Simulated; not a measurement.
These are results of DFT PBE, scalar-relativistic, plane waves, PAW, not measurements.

Structure of CaZn2N2:

```
Ca Zn N
1.0
     3.47180    0.00000    0.00000
    -1.73590    3.00667    0.00000
     0.00000    0.00000    6.04308
Ca Zn N
1 2 2
Cartesian
  0.0000 0.0000 3.0215
  1.7359 1.0022 0.8415
  0.0000 2.0044 5.2016
  1.7359 1.0022 4.5882
  0.0000 2.0044 1.4549
```

Settings: cutoff 420 eV, Γ-centred mesh 9×9×6 on the computed 5-atom cell, Gaussian smearing of 0.02 eV; no spin polarisation.

Levels along Γ–M–K–Γ–A–L–H–A | L–M | H–K, in eV from a zero inside the gap, sorted by energy at each point. Points in fractions of the primitive reciprocal vectors: Γ (0.000 0.000 0.000), M (0.500 0.000 0.000), K (0.333 0.333 0.000), A (0.000 0.000 0.500), L (0.500 0.000 0.500), H (0.333 0.333 0.500).
| point | k (1/Å, with 2π) | band 19 | band 20 | band 21 | band 22 | band 23 | band 24 | band 25 |
| --- | --- | --- | --- | --- | --- | --- | --- | --- |
| Γ | 0.000 | -1.25 | -0.51 | -0.32 | -0.32 | 0.32 | 2.80 | 3.64 |
| - | 0.149 | -1.30 | -0.85 | -0.54 | -0.40 | 0.78 | 2.95 | 3.71 |
| - | 0.298 | -1.63 | -1.45 | -0.70 | -0.62 | 1.39 | 3.17 | 3.92 |
| - | 0.448 | -2.35 | -1.66 | -0.98 | -0.91 | 1.97 | 3.03 | 4.40 |
| - | 0.597 | -2.96 | -1.91 | -1.31 | -1.20 | 2.44 | 2.81 | 4.88 |
| - | 0.746 | -3.31 | -2.14 | -1.68 | -1.43 | 2.32 | 3.17 | 5.12 |
| - | 0.896 | -3.11 | -2.32 | -2.03 | -1.59 | 2.14 | 3.63 | 4.91 |
| M | 1.045 | -2.90 | -2.38 | -2.24 | -1.64 | 2.07 | 3.88 | 4.68 |
| - | 1.131 | -2.89 | -2.49 | -2.22 | -1.66 | 2.17 | 3.89 | 4.69 |
| - | 1.217 | -2.85 | -2.77 | -2.20 | -1.72 | 2.42 | 3.91 | 4.71 |
| - | 1.303 | -3.16 | -2.79 | -2.17 | -1.81 | 2.77 | 3.96 | 4.73 |
| - | 1.390 | -3.59 | -2.69 | -2.16 | -1.91 | 3.18 | 4.03 | 4.74 |
| - | 1.476 | -4.01 | -2.57 | -2.17 | -2.02 | 3.61 | 4.13 | 4.72 |
| - | 1.562 | -4.36 | -2.43 | -2.21 | -2.11 | 4.04 | 4.27 | 4.66 |
| K | 1.648 | -4.58 | -2.30 | -2.30 | -2.16 | 4.34 | 4.34 | 4.57 |
| - | 1.821 | -4.03 | -2.61 | -2.26 | -1.88 | 3.97 | 3.99 | 4.31 |
| - | 1.993 | -3.32 | -3.03 | -2.15 | -1.50 | 3.47 | 3.66 | 4.10 |
| - | 2.165 | -3.20 | -2.60 | -1.86 | -1.12 | 2.90 | 3.50 | 3.97 |
| - | 2.338 | -2.68 | -1.98 | -1.44 | -0.80 | 2.27 | 3.44 | 3.91 |
| - | 2.510 | -1.86 | -1.55 | -0.95 | -0.57 | 1.58 | 3.31 | 3.86 |
| - | 2.682 | -1.32 | -0.96 | -0.58 | -0.41 | 0.88 | 3.00 | 3.73 |
| Γ | 2.855 | -1.25 | -0.51 | -0.32 | -0.32 | 0.32 | 2.80 | 3.64 |
| - | 2.929 | -1.25 | -0.65 | -0.34 | -0.34 | 0.47 | 2.79 | 3.66 |
| - | 3.003 | -1.22 | -0.94 | -0.38 | -0.38 | 0.78 | 2.74 | 3.71 |
| - | 3.078 | -1.17 | -1.17 | -0.44 | -0.44 | 1.12 | 2.67 | 3.77 |
| - | 3.152 | -1.11 | -1.11 | -0.52 | -0.52 | 1.45 | 2.60 | 3.83 |
| - | 3.226 | -1.03 | -1.03 | -0.62 | -0.62 | 1.75 | 2.51 | 3.89 |
| - | 3.300 | -0.94 | -0.94 | -0.71 | -0.71 | 1.98 | 2.41 | 3.92 |
| A | 3.374 | -0.88 | -0.88 | -0.78 | -0.78 | 2.10 | 2.35 | 3.93 |
| - | 3.524 | -1.13 | -0.99 | -0.98 | -0.80 | 2.17 | 2.65 | 3.95 |
| - | 3.673 | -1.51 | -1.40 | -1.27 | -0.86 | 2.35 | 3.20 | 3.83 |
| - | 3.822 | -1.91 | -1.64 | -1.52 | -0.95 | 2.56 | 3.10 | 3.99 |
| - | 3.972 | -2.40 | -2.03 | -1.42 | -1.07 | 2.58 | 2.97 | 4.01 |
| - | 4.121 | -2.73 | -2.38 | -1.30 | -1.17 | 2.40 | 3.10 | 3.83 |
| - | 4.270 | -2.88 | -2.61 | -1.25 | -1.21 | 2.27 | 3.19 | 3.61 |
| L | 4.419 | -2.92 | -2.70 | -1.27 | -1.17 | 2.23 | 3.21 | 3.53 |
| - | 4.506 | -2.90 | -2.77 | -1.35 | -1.19 | 2.28 | 3.27 | 3.60 |
| - | 4.592 | -2.96 | -2.84 | -1.55 | -1.26 | 2.42 | 3.44 | 3.81 |
| - | 4.678 | -3.23 | -2.74 | -1.81 | -1.36 | 2.62 | 3.65 | 4.12 |
| - | 4.764 | -3.54 | -2.64 | -2.06 | -1.50 | 2.87 | 3.83 | 4.48 |
| - | 4.850 | -3.83 | -2.59 | -2.19 | -1.66 | 3.13 | 3.89 | 4.86 |
| - | 4.936 | -4.04 | -2.64 | -2.13 | -1.83 | 3.40 | 3.81 | 5.21 |
| H | 5.023 | -4.12 | -2.67 | -1.99 | -1.99 | 3.63 | 3.63 | 5.42 |
| - | 5.195 | -3.85 | -2.52 | -2.25 | -1.69 | 3.21 | 3.89 | 4.84 |
| - | 5.367 | -3.30 | -2.36 | -2.15 | -1.49 | 2.88 | 3.93 | 4.22 |
| - | 5.540 | -2.65 | -2.25 | -1.70 | -1.43 | 2.72 | 3.73 | 3.94 |
| - | 5.712 | -2.04 | -1.86 | -1.52 | -1.27 | 2.64 | 3.49 | 3.94 |
| - | 5.884 | -1.55 | -1.55 | -1.28 | -1.02 | 2.43 | 3.50 | 3.69 |
| - | 6.057 | -1.19 | -1.11 | -0.88 | -0.88 | 2.19 | 2.74 | 3.95 |
| A | 6.229 | -0.88 | -0.88 | -0.78 | -0.78 | 2.10 | 2.35 | 3.93 |
| L | 6.229 | -2.92 | -2.70 | -1.27 | -1.17 | 2.23 | 3.21 | 3.53 |
| - | 6.303 | -2.92 | -2.69 | -1.29 | -1.23 | 2.21 | 3.29 | 3.56 |
| - | 6.378 | -2.92 | -2.65 | -1.37 | -1.33 | 2.17 | 3.44 | 3.69 |
| - | 6.452 | -2.92 | -2.60 | -1.58 | -1.40 | 2.13 | 3.56 | 3.95 |
| - | 6.526 | -2.92 | -2.53 | -1.81 | -1.47 | 2.11 | 3.67 | 4.25 |
| - | 6.601 | -2.92 | -2.46 | -2.02 | -1.55 | 2.09 | 3.77 | 4.50 |
| - | 6.675 | -2.91 | -2.40 | -2.18 | -1.61 | 2.08 | 3.85 | 4.64 |
| M | 6.749 | -2.90 | -2.38 | -2.24 | -1.64 | 2.07 | 3.88 | 4.68 |
| H | 6.749 | -4.12 | -2.67 | -1.99 | -1.99 | 3.63 | 3.63 | 5.42 |
| - | 6.823 | -4.15 | -2.64 | -2.01 | -2.01 | 3.65 | 3.65 | 5.32 |
| - | 6.898 | -4.23 | -2.56 | -2.05 | -2.05 | 3.71 | 3.71 | 5.18 |
| - | 6.972 | -4.33 | -2.45 | -2.11 | -2.11 | 3.82 | 3.82 | 5.05 |
| - | 7.046 | -4.42 | -2.34 | -2.18 | -2.18 | 3.95 | 3.95 | 4.94 |
| - | 7.120 | -4.51 | -2.24 | -2.24 | -2.24 | 4.09 | 4.09 | 4.85 |
| - | 7.195 | -4.56 | -2.28 | -2.28 | -2.18 | 4.25 | 4.25 | 4.67 |
| K | 7.269 | -4.58 | -2.30 | -2.30 | -2.16 | 4.34 | 4.34 | 4.57 |

Timing: the PBE single point behind this (5 atoms in its input) needed 56 s of wall time on one thread (processor not recorded). The program was a development build.
